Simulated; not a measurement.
Magnetic orders of FeSbO4

The calculation used DFT PBE, scalar-relativistic, plane waves, PAW.

```
Fe Sb O
1.0
     3.23634   -3.34885    0.00000
     3.23634    3.34885    0.00000
     0.00000    0.00000    3.07511
Fe Sb O
1 1 4
Direct
  0.50000 0.50000 0.50000
  0.00000 0.00000 0.00000
  0.30264 0.30264 0.00000
  0.69736 0.69736 0.00000
  0.19291 0.80709 0.50000
  0.80709 0.19291 0.50000
```

The plane-wave cutoff is 420 eV, the Γ-centred k-mesh is 8×8×12 and the occupation rule is Gaussian smearing, 0.1 eV. The list of starting moments (μB, in atom order) is 4 0 0 0 0 0 and the check for lower electronic states after the SCF is off.

Each order was relaxed in cell and atoms. No Hubbard U is used, and semilocal functionals often make open-shell oxides metallic. Site moments are spin moments in atom-centred spheres that scale with the neighbour distance. The states are those that the runs reached from these starts; a lower one can exist. No antiferromagnetic start is among these.

**Question.** Order the starts by the energy of the state that they reach, lowest first.
A. ferromagnetic
B. no spin

**Answer.** A (0.00 meV/atom), B (78.2 meV/atom).

| start | ends | energy above lowest (meV/atom) | site moments (μB) | gap on mesh (eV) | volume (Å³/atom) |
| --- | --- | --- | --- | --- | --- |
| no spin | non-magnetic | 78.2 | none over 0.05 | metal | 10.63 |
| ferromagnetic | ferromagnetic | 0.00 | Fe +3.60, O +0.19 (×2), O +0.10 (×2) | metal | 11.58 |

Cost: 2 runs of about 11 core-minutes in all, on Arm Neoverse V1 (shared hosts).